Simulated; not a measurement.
# Co9S8: one candidate structure, part 2 of 2

Where does Co9S8 go from the start given, structure listed in a database for this formula (Fm-3m, No. 225)?

DFT PBE, scalar-relativistic, plane waves, PAW.

## 3. Full relaxation

Input file input.yaml:

```yaml
crystal:
  lattice:
    - [0.0, 4.8584138665, 4.8584138665]
    - [4.8584138665, 0.0, 4.8584138665]
    - [4.8584138665, 4.8584138665, 0.0]
  atoms:
    - { symbol: Co, position: [0.62075806, 0.12641398, 0.12641398] }
    - { symbol: Co, position: [0.12641398, 0.12641398, 0.12641398] }
    - { symbol: Co, position: [0.87358602, 0.87358602, 0.87358602] }
    - { symbol: Co, position: [0.37924194, 0.87358602, 0.87358602] }
    - { symbol: Co, position: [0.87358602, 0.37924194, 0.87358602] }
    - { symbol: Co, position: [0.5, 0.5, 0.5] }
    - { symbol: Co, position: [0.87358602, 0.87358602, 0.37924194] }
    - { symbol: Co, position: [0.12641398, 0.12641398, 0.62075806] }
    - { symbol: Co, position: [0.12641398, 0.62075806, 0.12641398] }
    - { symbol: S, position: [0.26121435, 0.73878565, 0.26121435] }
    - { symbol: S, position: [0.73878565, 0.26121435, 0.73878565] }
    - { symbol: S, position: [0.26121435, 0.26121435, 0.73878565] }
    - { symbol: S, position: [0.73878565, 0.73878565, 0.26121435] }
    - { symbol: S, position: [0.73878565, 0.26121435, 0.26121435] }
    - { symbol: S, position: [0.26121435, 0.73878565, 0.73878565] }
    - { symbol: S, position: [0.75, 0.75, 0.75] }
    - { symbol: S, position: [0.25, 0.25, 0.25] }
basis:
  ecutwfc: 420
kpoints:
  mp_grid: { grid: [8, 8, 8] }
hamiltonian:
  xc: pbe
scf:
  occupations: { method: gaussian, width: 0.1 }
output:
  forces: true
  stress: true
  eigenvalues: true
relax:
  adjacent_minimum: "off"
  f_tol: 0.01
  max_steps: 80
  cell: { stress_tol: 0.05 }
```

The run is started by

```
> dft run input.yaml --threads 1 --pin off --max-ram 2560MiB --backend cpu --events-out ev --progress --plain --runs-dir out
```

What it wrote:

```text
Warning: RAYON_NUM_THREADS=1 ignored (pool sized by the plan → 1); use --threads N
Engine: dft, aarch64-unknown-linux-gnu
Pseudopotentials: kind: paw
Pseudopotential: Co, paw, valence charge 17, recommended cutoff 420 eV (normal), Co.paw
Pseudopotential: S, paw, valence charge 6, recommended cutoff 420 eV (normal), S.paw
Functional definition: PBE
  parameter kappa = 0.804
  parameter beta = 0.06672455060314922
  exchange = pbe_x(kappa = kappa, mu = beta*pi^2/3)
  correlation = pbe_c(beta = beta)
Crystal: 17 atoms, lattice volume = 229.358 Å³
Basis set: ecut = 420 eV, 4477 PW (Γ), exchange–correlation on 96×96×96 points (8 copies of the dense FFT grid, shifted against one another)
Bands: 121, of which v1, the nominal top of the filled ones, is band 101 counted from 1 (100 counted from 0)
Symmetry: 48 space group operations
Space group: Fm-3m (ITA 225), of the structure as read, at distance tolerance 6.1e-5 Å
k-points: 29 of 512
Non-local potential: Co, projectors of the file, l = 0: 3, l = 1: 2, l = 2: 3, l = 3: 1
Non-local potential: S, projectors of the file, l = 0: 2, l = 1: 2, l = 2: 2
PAW form: soft (Blöchl's): semilocal exchange-correlation on the pseudo side does not see the compensation charge
PAW one-centre angular grid: Co, 590 points (default); XC on 64 Gauss nodes
PAW one-centre angular grid: S, 110 points (default); XC on 64 Gauss nodes
Initial density: superposition of atomic densities (neutral atoms: chi_scale 0, normalization atom), corrected by the library's trained network
Initial wavefunctions: pseudopotential atomic-orbital guess
Functional: x = pbe(κ = 0.804, μ = 0.2195149727645171), c = pbe(β = 0.06672455060314922)
SCF iter   1: F=—  HF=-53360.069440 eV  |F-HF|=—  |Δ(HF+E_count)|=         —  Δρ=2.03e-2  dr2=7.76e-1  ethr=1.77e-3  ⟨swp⟩=5.6  Hψ=13125  notcnv=0  defer=28
preconditioner: auto → Kerker (q_TF=auto, 2.669 Å⁻¹)  [metal: Δε(μ)=0.023 eV  Ē_g=7.523 eV  σ=0.100 eV  W_gap=0.13  n_scr=64 (ndim 8)  ℏωp=27.8 eV  f_vac=0.001  D(μ)=4.84/eV (n_scr^D=26)]
SCF iter   2: F=—  HF=-53360.022797 eV  |F-HF|=—  |Δ(HF+E_count)|=   4.66e-2  Δρ=9.11e-3  dr2=1.95e-1  ethr=3.86e-4  ⟨swp⟩=2.0  Hψ=4289  notcnv=0  defer=125
SCF iter   3: F=—  HF=-53360.012384 eV  |F-HF|=—  |Δ(HF+E_count)|=   1.04e-2  Δρ=1.33e-3  dr2=1.00e-2  ethr=9.71e-5  ⟨swp⟩=1.7  Hψ=3314  notcnv=0  defer=125
SCF iter   4: F=—  HF=-53360.012218 eV  |F-HF|=—  |Δ(HF+E_count)|=   1.66e-4  Δρ=5.71e-4  dr2=1.09e-3  ethr=4.98e-6  ⟨swp⟩=2.0  Hψ=3908  notcnv=0  defer=125
SCF iter   5: F=—  HF=-53360.012226 eV  |F-HF|=—  |Δ(HF+E_count)|=   7.46e-6  Δρ=3.61e-4  dr2=1.92e-4  ethr=5.43e-7  ⟨swp⟩=2.0  Hψ=6101  notcnv=0  defer=125
SCF iter   6: F=—  HF=-53360.012235 eV  |F-HF|=—  |Δ(HF+E_count)|=   9.29e-6  Δρ=1.28e-4  dr2=4.71e-5  ethr=9.53e-8  ⟨swp⟩=2.0  Hψ=6115  notcnv=0  defer=125
SCF iter   7: F=—  HF=-53360.011986 eV  |F-HF|=—  |Δ(HF+E_count)|=   2.49e-4  Δρ=3.86e-5  dr2=2.90e-6  ethr=2.34e-8  ⟨swp⟩=2.2  Hψ=5775  notcnv=0  defer=170
SCF iter   8: F=—  HF=-53360.011987 eV  |F-HF|=—  |Δ(HF+E_count)|=   4.70e-7  Δρ=1.32e-5  dr2=3.87e-7  ethr=1.44e-9  ⟨swp⟩=2.0  Hψ=4838  notcnv=0  defer=170
SCF iter   9: F=-53360.011987 eV  HF=-53360.011987 eV  |F-HF|=2.15e-9  |Δ(HF+E_count)|=   3.70e-8  Δρ=1.86e-6  dr2=9.23e-9  ethr=4.98e-11  ⟨swp⟩=10.1  Hψ=15243  notcnv=0
SCF 1 converged in 9 iterations: F = -53360.011987 eV  dr2 = 9.23e-9
relax step   1: F+E_penalty+E_count = -53360.01198699 eV  Δ(F+E_penalty+E_count) = +0.000e0 eV  max|allowed force component| = 2.902e-1 eV/Å  Δτ_max = 0.0000 Å  P = +3.775 GPa  Ω = 229.358 Å³  (9 SCF iters, dr2 threshold 1.00e-7 eV, accepted)
[... 13 lines left out ...]
relax step   2: F+E_penalty+E_count = -53360.06035591 eV  Δ(F+E_penalty+E_count) = -4.837e-2 eV  max|allowed force component| = 1.522e-1 eV/Å  Δτ_max = 0.0007 Å  P = +1.658 GPa  Ω = 232.322 Å³  energy of the carried Pulay correction = -1.437e-3 eV  (6 SCF iters, dr2 threshold 1.70e-6 eV, accepted)
[... 12 lines left out ...]
relax step   3: F+E_penalty+E_count = -53360.07257657 eV  Δ(F+E_penalty+E_count) = -1.222e-2 eV  max|allowed force component| = 7.423e-3 eV/Å  Δτ_max = 0.0021 Å  P = +0.068 GPa  Ω = 234.530 Å³  energy of the carried Pulay correction = -2.495e-3 eV  (7 SCF iters, dr2 threshold 1.70e-6 eV, accepted)
[... 10 lines left out ...]
relax step   4: F+E_penalty+E_count = -53360.07257223 eV  Δ(F+E_penalty+E_count) = +4.341e-6 eV  max|allowed force component| = 6.961e-4 eV/Å  Δτ_max = 0.0004 Å  P = -0.000 GPa  Ω = 234.618 Å³  energy of the carried Pulay correction = -2.537e-3 eV  (6 SCF iters, dr2 threshold 1.17e-8 eV, accepted)
[... 12 lines left out ...]
relax step   5: F+E_penalty+E_count = -53360.07533530 eV  Δ(F+E_penalty+E_count) = -2.763e-3 eV  max|allowed force component| = 7.945e-4 eV/Å  Δτ_max = 0.0000 Å  P = +0.018 GPa  Ω = 234.618 Å³  stress off target by 1.80e-2 GPa  SCF on the basis re-selected at this cell (its energy is not comparable with the rows above)  (8 SCF iters)
basis re-selected at this cell: Δ(F+E_penalty+E_count) = -2.763e-3 eV, ΔP = +0.018 GPa vs the last step (what re-selecting the basis moved, of the pressure what is left beyond the Pulay correction that the steps carried, after the strain that the cell walked since its last selection, with what the two solves' SCF thresholds leave and, on support functions, any second-order correction that the steps lacked; it is no measure of the basis error at this ecutwfc). This SCF's stress stands 1.80e-2 GPa from its target on what of the cell is left free (relax.cell.stress_tol is 5.00e-2 GPa) and its largest allowed force component is 7.95e-4 eV/Å (relax.f_tol is 1.00e-2 eV/Å): within both
SCF converged after 8 iterations
Free energy (F): -53360.075335 eV
Harris-Foulkes:  -53360.075335 eV  (|F-HF|=8.73e-11)
Internal energy: -53360.047318 eV  (E = F + TS)
E sigma→0 (E₀):  -53360.061327 eV
Entropy (-TS):   -0.028017 eV (-1.648 meV/atom)
Fermi energy:    12.711170 eV
--- Per-component energies (eV) ---
  E_band       = -2894.405904
  E_kinetic    = 4970.730090
  E_local      = -36668.897842  (includes V_loc(G=0)·N_el)
  E_nonlocal   = 4342.833105
  E_hartree    = 15744.867023
  E_xc         = -2214.042893
  E_vxc        = -2555.937206  (∫ρ·V_xc dr)
  E_paw        = -18458.454075  (= ΣΔE_a)
  E_vpaw       = -4472.871114  (= ΣTr[D̂ρ^β])
  E_aug_tail   = 0.000649  (compensation charges beyond the density's cutoff)
  E_ewald      = -21077.083374
  E_smearing   = -0.028017  (= −TS)
  E_closure    = -0.000000  (closes the sum)
  Σ components = -53360.075335   (vs F -53360.075335, Δ=0.00e0)
--- Forces (eV/Å), atoms counted from 1 ---
  atom   1  Co     0.00079453    -0.00079453    -0.00079453
  atom   2  Co     0.00079453     0.00079453     0.00079453
  atom   3  Co    -0.00079453    -0.00079453    -0.00079453
  atom   4  Co    -0.00079453     0.00079453     0.00079453
  atom   5  Co     0.00079453    -0.00079453     0.00079453
  atom   6  Co     0.00000000    -0.00000000    -0.00000000
  atom   7  Co     0.00079453     0.00079453    -0.00079453
  atom   8  Co    -0.00079453    -0.00079453     0.00079453
  atom   9  Co    -0.00079453     0.00079453    -0.00079453
  atom  10  S     -0.00000000    -0.00025305    -0.00000000
  atom  11  S      0.00000000     0.00025305     0.00000000
  atom  12  S      0.00000000     0.00000000    -0.00025305
  atom  13  S     -0.00000000    -0.00000000     0.00025305
  atom  14  S     -0.00025305    -0.00000000    -0.00000000
  atom  15  S      0.00025305     0.00000000     0.00000000
  atom  16  S     -0.00000000     0.00000000     0.00000000
  atom  17  S      0.00000000    -0.00000000    -0.00000000
  max |Σ_I F_I| component: 2.16e-17 eV/Å
--- Stress (GPa, compression-positive) ---
        0.018007       0.000000      -0.000000
        0.000000       0.018007       0.000000
       -0.000000       0.000000       0.018007
  P = ⅓ Tr σ = 0.0180 GPa (0.180 kbar)
--- Band table (eV; the first three rows and the last of 29) ---
  k-point 0: bands = ["-82.3221", "-82.3103", "-82.2997", "-82.2997", "-82.2997", "-82.2894", "-82.2894", "-82.2894", "-82.2794", "-45.7090", "-45.7090", "-45.6949", "-45.6949", "-45.6949", "-45.6699", "-45.6699", "-45.6699", "-45.6640", "-45.6640", "-45.6640", "-45.6268", "-45.6258", "-45.6258", "-45.6258", "-45.5998", "-45.5998", "-45.5998", "-45.5906", "-45.5906", "-45.5586", "-45.5586", "-45.5586", "-45.5306", "-45.5306", "-45.5306", "-45.5109", "-3.0580", "-1.6266", "-1.6266", "-1.6266", "-1.3573", "-1.1798", "-1.1798", "-0.9892", "4.7143", "5.4768", "5.4768", "5.4768", "5.6086", "5.6086", "5.6086", "7.3234", "7.3234", "7.7852", "7.7852", "7.7852", "8.1213", "8.1213", "8.1213", "8.2653", "8.2653", "8.2653", "8.3265", "8.3265", "8.3265", "8.4559", "8.4559", "8.4559", "9.4663", "9.8966", "9.8966", "10.1223", "10.1223", "10.1223", "10.3714", "10.3714", "10.3714", "10.7259", "10.7259", "11.0636", "11.0636", "11.0636", "11.4590", "11.4590", "11.4590", "11.5226", "11.5226", "11.7354", "11.7354", "11.7354", "11.8162", "11.8162", "11.8162", "11.8923", "11.8923", "11.9803", "11.9803", "11.9803", "12.0268", "12.0268", "12.0268", "12.0569", "13.8845", "13.8845", "14.1265", "14.1265", "14.1265", "14.3495", "14.3495", "14.3495", "14.5149", "14.5149", "14.5149", "15.9048", "16.9543", "17.3798", "17.3798", "17.3798", "17.6868", "17.6868", "18.0284"]
[... 3 lines left out ...]
--- Relaxed structure (4 steps of the walk, 4 accepted, 1 SCFs on fresh bases) ---
  F+E_penalty+E_count = -53360.07533530 eV   max|allowed force component| = 7.945e-4 eV/Å   (the final SCF, on the basis selected at the relaxed cell)
  cell:  # Å, volume = 234.6182 Å³
    - [1.353458196237891e-34, 4.895276262106835, 4.895276262106835]
    - [4.895276262106835, 5.254602408923576e-35, 4.895276262106835]
    - [4.895276262106835, 4.895276262106835, -4.776911280839615e-34]
  atoms:
    - { symbol: Co, position: [0.6205449975743226, 0.12648500080855915, 0.12648500080855912] }
    - { symbol: Co, position: [0.12648500080855915, 0.12648500080855915, 0.12648500080855915] }
    - { symbol: Co, position: [0.8735149991914408, 0.8735149991914408, 0.8735149991914408] }
    - { symbol: Co, position: [0.3794550024256773, 0.8735149991914408, 0.8735149991914409] }
    - { symbol: Co, position: [0.8735149991914408, 0.3794550024256773, 0.8735149991914409] }
    - { symbol: Co, position: [0.49999999999999994, 0.49999999999999994, 0.49999999999999994] }
    - { symbol: Co, position: [0.8735149991914408, 0.8735149991914408, 0.3794550024256773] }
    - { symbol: Co, position: [0.12648500080855915, 0.12648500080855915, 0.6205449975743226] }
    - { symbol: Co, position: [0.12648500080855915, 0.6205449975743226, 0.12648500080855912] }
    - { symbol: S, position: [0.26146372216027514, 0.7385362778397248, 0.2614637221602752] }
    - { symbol: S, position: [0.7385362778397249, 0.261463722160275, 0.7385362778397249] }
    - { symbol: S, position: [0.26146372216027514, 0.26146372216027514, 0.7385362778397248] }
    - { symbol: S, position: [0.7385362778397249, 0.7385362778397249, 0.261463722160275] }
    - { symbol: S, position: [0.7385362778397248, 0.26146372216027514, 0.2614637221602752] }
    - { symbol: S, position: [0.261463722160275, 0.7385362778397249, 0.7385362778397249] }
    - { symbol: S, position: [0.75, 0.75, 0.75] }
    - { symbol: S, position: [0.24999999999999997, 0.24999999999999997, 0.24999999999999997] }
```

Wall time 5 min (1 thread of Arm Neoverse V1, shared host); peak memory 0.9 GiB.

Relaxation path:

```csv
step,E - E(step 1) (eV/cell),largest force component (eV/Å),pressure (GPa),volume (Å³)
1,0.0000,0.2902,3.77,229.36
2,-0.0484,0.1522,1.66,232.32
3,-0.0606,0.0074,0.07,234.53
4,-0.0606,0.0007,0.00,234.62
5,-0.0633,0.0008,0.02,234.62
```

Step 1 is the start. Step 5 repeats the geometry before it on a plane-wave basis chosen anew for that cell, so its energy need not be comparable with the rows above.

|  | before | after | change |
| --- | --- | --- | --- |
| a (Å) | 6.871 | 6.923 | +0.8 % |
| b (Å) | 6.871 | 6.923 | +0.8 % |
| c (Å) | 6.871 | 6.923 | +0.8 % |
| volume (Å³/atom) | 13.49 | 13.80 | +2.3 % |
| shortest distance (Å) | 2.080 | 2.095 | +0.7 % |
| space group (0.01 Å) | Fm-3m | Fm-3m | same |

Forces and stress were held to the start's 48 operations: a distortion of lower symmetry was not tested.

## 4. Changed: hubbard.sites [{species: Co, l: d, u_eff: 1.0}], hubbard.double_counting fll

Input file input.yaml:

```yaml
crystal:
  lattice:
    - [0.0, 4.8952762621, 4.8952762621]
    - [4.8952762621, 0.0, 4.8952762621]
    - [4.8952762621, 4.8952762621, 0.0]
  atoms:
    - { symbol: Co, position: [0.6205449976, 0.1264850008, 0.1264850008] }
    - { symbol: Co, position: [0.1264850008, 0.1264850008, 0.1264850008] }
    - { symbol: Co, position: [0.8735149992, 0.8735149992, 0.8735149992] }
    - { symbol: Co, position: [0.3794550024, 0.8735149992, 0.8735149992] }
    - { symbol: Co, position: [0.8735149992, 0.3794550024, 0.8735149992] }
    - { symbol: Co, position: [0.5, 0.5, 0.5] }
    - { symbol: Co, position: [0.8735149992, 0.8735149992, 0.3794550024] }
    - { symbol: Co, position: [0.1264850008, 0.1264850008, 0.6205449976] }
    - { symbol: Co, position: [0.1264850008, 0.6205449976, 0.1264850008] }
    - { symbol: S, position: [0.2614637222, 0.7385362778, 0.2614637222] }
    - { symbol: S, position: [0.7385362778, 0.2614637222, 0.7385362778] }
    - { symbol: S, position: [0.2614637222, 0.2614637222, 0.7385362778] }
    - { symbol: S, position: [0.7385362778, 0.7385362778, 0.2614637222] }
    - { symbol: S, position: [0.7385362778, 0.2614637222, 0.2614637222] }
    - { symbol: S, position: [0.2614637222, 0.7385362778, 0.7385362778] }
    - { symbol: S, position: [0.75, 0.75, 0.75] }
    - { symbol: S, position: [0.25, 0.25, 0.25] }
basis:
  ecutwfc: 420
kpoints:
  mp_grid: { grid: [8, 8, 8] }
hamiltonian:
  xc: pbe
  hubbard: { sites: [{ species: Co, l: d, u_eff: 1.0 }], double_counting: fll }
scf:
  occupations: { method: gaussian, width: 0.1 }
output:
  forces: true
  eigenvalues: true
  stress: true
```

The run is started by

```
> dft run input.yaml --threads 1 --pin off --max-ram 2560MiB --backend cpu --events-out ev --progress --plain --runs-dir out
```

What it wrote (excerpt; [...] marks lines left out):

```text
Warning: RAYON_NUM_THREADS=1 ignored (pool sized by the plan → 1); use --threads N
Co: projections on atomic orbitals take those of the free atom [Ne] 3s2 3p6 3d7 4s2, of charge +0.00 (hamiltonian.pseudopotentials.projection_atoms); the dataset's partial waves leave at most 1.4e-6 of an orbital's norm unspanned inside its sphere
S: projections on atomic orbitals take those of the free atom [Ne] 3s2 3p4, of charge +0.00 (hamiltonian.pseudopotentials.projection_atoms); the dataset's partial waves leave at most 1.6e-7 of an orbital's norm unspanned inside its sphere
[...]
[... 4 set-up lines as earlier in the session ...]
[...]
Crystal: 17 atoms, lattice volume = 234.618 Å³
[...]
SCF converged after 17 iterations
Free energy (F): -53353.002594 eV
[...]
E sigma→0 (E₀):  -53352.987812 eV
Entropy (-TS):   -0.029565 eV (-1.739 meV/atom)
Fermi energy:    12.613206 eV
[...]
--- Forces (eV/Å), atoms counted from 1 ---
  atom   1  Co    -0.02032095     0.02032095     0.02032095
  atom   2  Co    -0.02032095    -0.02032095    -0.02032095
  atom   3  Co     0.02032095     0.02032095     0.02032095
  atom   4  Co     0.02032095    -0.02032095    -0.02032095
  atom   5  Co    -0.02032095     0.02032095    -0.02032095
  atom   6  Co     0.00000000    -0.00000000    -0.00000000
  atom   7  Co    -0.02032095    -0.02032095     0.02032095
  atom   8  Co     0.02032095     0.02032095    -0.02032095
[...]
--- Stress (GPa, compression-positive) ---
       -0.427447       0.000000      -0.000000
        0.000000      -0.427447      -0.000000
        0.000000       0.000000      -0.427447
  P = ⅓ Tr σ = -0.4274 GPa (-4.274 kbar)
--- Band table (eV; the first three rows and the last of 29) ---
[...]
Occupation matrices written to <dir>
```

It took 1.9 min on 1 thread of Arm Neoverse V1, shared host; peak memory 1.3 GiB.

```
    run     ending                                          energy change  pressure (GPa)  gap (eV)  force (eV/Å)  cycles     time
 step 3  converged                                                      0             0.0      0.00          0.00       -    5 min
variant  converged  +416.0 meV/atom (U changed: no physical gain or loss)            -0.4      0.00          0.04      17  1.9 min
```

Changing the Hubbard U moves the energy by +416.0 meV/atom, and the pressure goes from 0.0 to -0.4 GPa and the largest force goes from 0.00 to 0.04 eV/Å. The U term adds an energy of its own, so the shift says nothing about which run is better.

## 5. Results

The summary covers parts 1 to 2. Changes of volume or cell count from the first structure of part 1.

Formation energies count from the elements, computed with the same settings in runs not shown here.

```
                          quantity                                                                      value
               cell (conventional)  a = 9.791 Å, b = 9.791 Å, c = 9.791 Å, α = 90.00°, β = 90.00°, γ = 90.00°
                       space group                                                            Fm-3m (No. 225)
                            volume                                                              13.80 Å³/atom
                   gap on the mesh                                                               none (metal)
formation energy from the elements                                                             -0.483 eV/atom
```

In words: The space group stayed Fm-3m, and from the first guess the volume went from 13.49 to 13.80 Å³/atom. With -0.48 eV/atom it lies under the elements, which doesn't yet make it stable against other compounds of them. A spin-polarised run here lost its starting moments, which speaks against magnetism, though one start doesn't rule it out.
